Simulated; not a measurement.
# SnSb: energy and pressure over a range of volumes, part 2 of 2

Aim: scale the cell of SnSb up and down at fixed shape and fractional positions, and get the equilibrium volume and bulk modulus with LAPW, PAW and all-electron datasets made for the crystal.

DFT PBE; a database cell (COD). «Crystal datasets» are all-electron PAW datasets made for this crystal. The steps go on from the part before.

### Step 7. Volume × 1.025, LAPW

Input file input.yaml:

```yaml
crystal:
  lattice:
    - [0.0, 3.0903317273, 3.0903317273]
    - [3.0903317273, 0.0, 3.0903317273]
    - [3.0903317273, 3.0903317273, 0.0]
  atoms:
    - { symbol: Sn, position: [0.0, 0.0, 0.0] }
    - { symbol: Sb, position: [0.5, 0.5, 0.5] }
kpoints:
  mp_grid: { grid: [9, 9, 9] }
scf:
  occupations: { method: fermi_dirac, width: 0.03 }
hamiltonian:
  xc: pbe
  pseudopotentials: { kind: all_electron, lapw: { basis_error: 0.001 } }
output:
  forces: true
  stress: true
  eigenvalues: true
```

Run with:

```console
$ dft run input.yaml --threads 1 --pin off --max-ram 2048MiB --backend cpu --events-out ev --progress --plain --runs-dir out
```

Log, shortened:

```text
LAPW: plane waves up to 7.207 Å⁻¹, error target 1.0e-3 eV per atom; small_component_spin mean_spin; Sn in spheres of 1.552 Å, 22 of its electrons in bands, Dirac shells []; Sb in spheres of 1.539 Å, 23 of its electrons in bands, Dirac shells []
[...]
Pseudopotentials: kind: all_electron
Pseudopotential: Sn, LAPW, valence charge 22, Koelling and Harmon's equation, gaussian nucleus
Pseudopotential: Sb, LAPW, valence charge 23, Koelling and Harmon's equation, gaussian nucleus
Functional definition: PBE
[...]
Crystal: 2 atoms, lattice volume = 59.026 Å³
Basis set: ecut = 197.8990651897278 eV, 339 PW (Γ), exchange–correlation at level 2
Bands: 27, of which v1, the nominal top of the filled ones, is band 23 counted from 1 (22 counted from 0)
Symmetry: 48 space group operations
Space group: Fm-3m (ITA 225), of the structure as read, at distance tolerance 3.9e-5 Å
k-points: 35 of 729
[...]
SCF iter   1: F=—  HF=-344457.611399 eV  |F-HF|=—  |Δ(HF+E_count)|=         —  Δρ=1.02e-2  dr2=7.59e-2  ethr=1.68e-4  ⟨swp⟩=3.0  Hψ=6257  notcnv=0
[...]
SCF iter   7: F=-344457.600306 eV  HF=-344457.600306 eV  |F-HF|=1.86e-9  |Δ(HF+E_count)|=   7.49e-7  Δρ=3.57e-6  dr2=1.09e-8  ethr=4.71e-10  ⟨swp⟩=3.0  Hψ=3014  notcnv=0
[...]
SCF converged after 7 iterations
Free energy (F): -344457.600306 eV
[...]
E sigma→0 (E₀):  -344457.597653 eV
Entropy (-TS):   -0.005306 eV (-2.653 meV/atom)
Fermi energy:    12.388204 eV
[...]
--- Forces (eV/Å), atoms counted from 1 ---
  atom   1  Sn     0.00000000     0.00000000    -0.00000000
  atom   2  Sb    -0.00000000     0.00000000    -0.00000000
[...]
--- Stress (GPa, compression-positive) ---
        0.277975       0.000000       0.000000
        0.000000       0.277975       0.000000
        0.000000       0.000000       0.277975
  P = ⅓ Tr σ = 0.2780 GPa (2.780 kbar)
--- Band table (eV; the first three rows and the last of 35) ---
[...]
```

Wall time 7.6 s (1 thread, shared host).

This run gives: pressure 0.28 GPa; no gap.

### Step 8. Volume × 1.025, PAW

Changes to input.yaml since step 7:

```diff
@@ -14,3 +14,3 @@
   xc: pbe
-  pseudopotentials: { kind: all_electron, lapw: { basis_error: 0.001 } }
+  pseudopotentials: { kind: paw }
 output:
@@ -19 +19,2 @@
   eigenvalues: true
+  efg: { contact_densities: true }
```

Run with:

```console
$ dft run input.yaml --threads 1 --pin off --max-ram 2048MiB --backend cpu --events-out ev --progress --plain --runs-dir out
```

Log, shortened:

```text
Sn, Sb: output.efg is read without spin–orbit coupling, which moves field gradients at and beside such atoms by some per cent and up to a factor of two; PAW files take it under magnetization.noncollinear and magnetization.spin_orbit
[...]
[... 4 set-up lines as earlier in the session ...]
[...]
Crystal: 2 atoms, lattice volume = 59.026 Å³
Basis set: ecut = 420 eV, 1139 PW (Γ), exchange–correlation on 60×60×60 points (8 copies of the dense FFT grid, shifted against one another)
Bands: 19, of which v1, the nominal top of the filled ones, is band 15 counted from 1 (14 counted from 0)
[... 2 set-up lines as earlier in the session ...]
k-points: 35 of 729
[...]
  atom   1  Sn    -0.00000000     0.00000000    -0.00000000
  atom   2  Sb     0.00000000     0.00000000     0.00000000
[...]
--- Stress (GPa, compression-positive) ---
        0.271578      -0.000000       0.000000
       -0.000000       0.271578       0.000000
        0.000000       0.000000       0.271578
  P = ⅓ Tr σ = 0.2716 GPa (2.716 kbar)
--- PAW observables at the nuclei: V_zz in 10²¹ V/m², potentials from the cell's mean, atoms counted from 1 ---
  atom   1  Sn V_zz =    +0.000000   η = 0.0000   by run symmetry: forbidden
            electrostatic potential = -8173.241259 V   contact ρ = 1236413.156423 e/Å³
  atom   2  Sb V_zz =    -0.000000   η = 0.0000   by run symmetry: forbidden
            electrostatic potential = -8409.996845 V   contact ρ = 1350104.657512 e/Å³
--- Band table (eV; the first three rows and the last of 35) ---
  k-point 0: bands = ["-19.0654", "-19.0654", "-19.0552", "-19.0552", "-19.0552", "-11.7150", "-11.7150", "-11.7064", "-11.7064", "-11.7064", "-1.8331", "7.1378", "8.9484", "8.9484", "8.9484", "14.2023", "14.2023", "14.2023", "15.1494"]
[...]
```

Wall time 3.7 s (1 thread, shared host).

This run gives: pressure 0.27 GPa; no gap.

### Step 9. Volume × 1.05, LAPW

Input file input.yaml:

```yaml
crystal:
  lattice:
    - [0.0, 3.1152548336, 3.1152548336]
    - [3.1152548336, 0.0, 3.1152548336]
    - [3.1152548336, 3.1152548336, 0.0]
  atoms:
    - { symbol: Sn, position: [0.0, 0.0, 0.0] }
    - { symbol: Sb, position: [0.5, 0.5, 0.5] }
kpoints:
  mp_grid: { grid: [9, 9, 9] }
scf:
  occupations: { method: fermi_dirac, width: 0.03 }
hamiltonian:
  xc: pbe
  pseudopotentials: { kind: all_electron, lapw: { basis_error: 0.001 } }
output:
  forces: true
  stress: true
  eigenvalues: true
```

Run with:

```console
$ dft run input.yaml --threads 1 --pin off --max-ram 2048MiB --backend cpu --events-out ev --progress --plain --runs-dir out
```

Log, shortened:

```text
LAPW: plane waves up to 7.131 Å⁻¹, error target 1.0e-3 eV per atom; small_component_spin mean_spin; Sn in spheres of 1.565 Å, 22 of its electrons in bands, Dirac shells []; Sb in spheres of 1.551 Å, 23 of its electrons in bands, Dirac shells []
[...]
[... 4 set-up lines as earlier in the session ...]
[...]
Crystal: 2 atoms, lattice volume = 60.466 Å³
Basis set: ecut = 193.74995158815778 eV, 339 PW (Γ), exchange–correlation at level 2
Bands: 27, of which v1, the nominal top of the filled ones, is band 23 counted from 1 (22 counted from 0)
[... 2 set-up lines as earlier in the session ...]
k-points: 35 of 729
[...]
SCF iter   1: F=—  HF=-344457.608710 eV  |F-HF|=—  |Δ(HF+E_count)|=         —  Δρ=9.89e-3  dr2=7.53e-2  ethr=1.66e-4  ⟨swp⟩=3.0  Hψ=6255  notcnv=0
[...]
SCF iter   7: F=-344457.597345 eV  HF=-344457.597345 eV  |F-HF|=2.81e-8  |Δ(HF+E_count)|=   4.26e-7  Δρ=6.20e-6  dr2=1.10e-8  ethr=1.72e-10  ⟨swp⟩=3.0  Hψ=3011  notcnv=0
[...]
SCF converged after 7 iterations
Free energy (F): -344457.597345 eV
[...]
E sigma→0 (E₀):  -344457.594637 eV
Entropy (-TS):   -0.005417 eV (-2.708 meV/atom)
Fermi energy:    11.971956 eV
[...]
--- Forces (eV/Å), atoms counted from 1 ---
  atom   1  Sn     0.00000000     0.00000000    -0.00000000
  atom   2  Sb    -0.00000000     0.00000000    -0.00000000
[...]
--- Stress (GPa, compression-positive) ---
       -0.909585       0.000000      -0.000000
        0.000000      -0.909585      -0.000000
       -0.000000      -0.000000      -0.909585
  P = ⅓ Tr σ = -0.9096 GPa (-9.096 kbar)
--- Band table (eV; the first three rows and the last of 35) ---
[...]
```

Wall time 7.2 s (1 thread, shared host).

In short: pressure -0.91 GPa; no gap.

### Step 10. Volume × 1.05, PAW

Changes to input.yaml since step 9:

```diff
@@ -14,3 +14,3 @@
   xc: pbe
-  pseudopotentials: { kind: all_electron, lapw: { basis_error: 0.001 } }
+  pseudopotentials: { kind: paw }
 output:
@@ -19 +19,6 @@
   eigenvalues: true
+  efg: { contact_densities: true }
+  write_density: true
+  write_potential: true
+  elf: true
+  volumetric_format: npy
```

Run with:

```console
$ dft run input.yaml --threads 1 --pin off --max-ram 2048MiB --backend cpu --events-out ev --progress --plain --runs-dir out
```

Log, shortened:

```text
Sn, Sb: output.efg is read without spin–orbit coupling, which moves field gradients at and beside such atoms by some per cent and up to a factor of two; PAW files take it under magnetization.noncollinear and magnetization.spin_orbit
[...]
[... 4 set-up lines as earlier in the session ...]
[...]
Crystal: 2 atoms, lattice volume = 60.466 Å³
Basis set: ecut = 420 eV, 1243 PW (Γ), exchange–correlation on 60×60×60 points (8 copies of the dense FFT grid, shifted against one another)
Bands: 19, of which v1, the nominal top of the filled ones, is band 15 counted from 1 (14 counted from 0)
[... 2 set-up lines as earlier in the session ...]
k-points: 35 of 729
[...]
  atom   1  Sn    -0.00000000     0.00000000     0.00000000
  atom   2  Sb     0.00000000     0.00000000     0.00000000
[...]
--- Stress (GPa, compression-positive) ---
       -0.915480      -0.000000       0.000000
       -0.000000      -0.915480       0.000000
       -0.000000       0.000000      -0.915480
  P = ⅓ Tr σ = -0.9155 GPa (-9.155 kbar)
--- PAW observables at the nuclei: V_zz in 10²¹ V/m², potentials from the cell's mean, atoms counted from 1 ---
  atom   1  Sn V_zz =    -0.000000   η = 0.0000   by run symmetry: forbidden
            electrostatic potential = -8172.824644 V   contact ρ = 1236415.271341 e/Å³
  atom   2  Sb V_zz =    -0.000000   η = 0.0000   by run symmetry: forbidden
            electrostatic potential = -8409.588267 V   contact ρ = 1350105.999635 e/Å³
--- Band table (eV; the first three rows and the last of 35) ---
  k-point 0: bands = ["-19.3922", "-19.3922", "-19.3832", "-19.3832", "-19.3832", "-12.0498", "-12.0498", "-12.0420", "-12.0420", "-12.0420", "-2.0124", "6.6291", "8.6246", "8.6246", "8.6246", "13.7758", "13.7758", "13.7758", "14.8070"]
[...]
```

It took 4.6 s on 1 thread, shared host.

In short: pressure -0.92 GPa; no gap.

### Step 11. Volume × 1.05, crystal datasets

Changes to input.yaml since step 10:

```diff
@@ -14,3 +14,3 @@
   xc: pbe
-  pseudopotentials: { kind: paw }
+  pseudopotentials: { kind: all_electron, datasets: crystal }
 output:
@@ -20,5 +20 @@
   efg: { contact_densities: true }
-  write_density: true
-  write_potential: true
-  elf: true
-  volumetric_format: npy
```

Run with:

```console
$ dft run input.yaml --threads 1 --pin off --max-ram 2048MiB --backend cpu --events-out ev --progress --plain --runs-dir out
```

Log, shortened:

```text
[...]
Sn, Sb: output.efg is read without spin–orbit coupling, which moves field gradients at and beside such atoms by some per cent and up to a factor of two; PAW files take it under magnetization.noncollinear and magnetization.spin_orbit
[...]
[... 4 set-up lines as earlier in the session ...]
[...]
Crystal: 2 atoms, lattice volume = 60.466 Å³
Basis set: ecut = 240 eV, 531 PW (Γ), exchange–correlation on 48×48×48 points (8 copies of the dense FFT grid, shifted against one another)
Bands: 19, of which v1, the nominal top of the filled ones, is band 15 counted from 1 (14 counted from 0)
[...]
  atom   1  Sn    -0.00000000     0.00000000     0.00000000
  atom   2  Sb     0.00000000     0.00000000    -0.00000000
[...]
--- Stress (GPa, compression-positive) ---
       -0.910804      -0.000000       0.000000
       -0.000000      -0.910804      -0.000000
        0.000000      -0.000000      -0.910804
  P = ⅓ Tr σ = -0.9108 GPa (-9.108 kbar)
--- PAW observables at the nuclei: V_zz in 10²¹ V/m², potentials from the cell's mean, atoms counted from 1 ---
  atom   1  Sn V_zz =    -0.000000   η = 0.0000   by run symmetry: forbidden
            electrostatic potential = -8172.781093 V   contact ρ = 1236327.409476 e/Å³
  atom   2  Sb V_zz =    -0.000000   η = 0.0000   by run symmetry: forbidden
            electrostatic potential = -8409.554148 V   contact ρ = 1349991.064879 e/Å³
--- Band table (eV; the first three rows and the last of 35) ---
  k-point 0: bands = ["-16.7578", "-16.7578", "-16.7487", "-16.7487", "-16.7487", "-9.4139", "-9.4139", "-9.4060", "-9.4060", "-9.4060", "0.6269", "9.2693", "11.2630", "11.2630", "11.2630", "16.4135", "16.4135"]
[...]
```

It took 6 s on 1 thread, shared host.

Result: pressure -0.91 GPa; no gap.

### Step 12. The equation of state

The rows at scale 1 come from earlier runs of the unscaled cell with the same settings.

| method | volume (Å³/atom) | F above the lowest (meV/atom) | pressure (GPa) |
| --- | --- | --- | --- |
| LAPW | 27.354 | 32.9 | 4.89 |
| LAPW | 28.073 | 15.0 | 3.16 |
| LAPW | 28.793 | 4.2 | 1.64 |
| LAPW | 29.513 | 0.0 | 0.28 |
| LAPW | 30.233 | 1.5 | -0.91 |
| PAW | 27.354 | 32.9 | 4.89 |
| PAW | 28.073 | 14.9 | 3.16 |
| PAW | 28.793 | 4.2 | 1.63 |
| PAW | 29.513 | 0.0 | 0.27 |
| PAW | 30.233 | 1.5 | -0.92 |
| crystal datasets | 27.354 | – | 4.89 |
| crystal datasets | 28.793 | – | 1.64 |
| crystal datasets | 30.233 | – | -0.91 |

### Step 13. What came out

This closing draws on all 2 parts.

| quantity | value |
| --- | --- |
| equilibrium volume (LAPW) | 29.676 Å³/atom |
| bulk modulus (LAPW) | 51 GPa |
| its pressure derivative (LAPW) | 4.0 |
| equilibrium volume (PAW) | 29.673 Å³/atom |
| bulk modulus (PAW) | 51 GPa |
| its pressure derivative (PAW) | 4.0 |

In words: By LAPW, the pressure vanishes at 29.68 Å³/atom (+3.1 % from the starting cell) and the bulk modulus there is 51 GPa (Birch-Murnaghan, third order). PAW's volume lies -0.01 % and its modulus less than 0.1 % from LAPW's. No thermal or zero-point expansion is included. Spin-orbit coupling is left out, though the cell holds Sb; in elements this heavy it can shift bands and gaps by tenths of an eV.
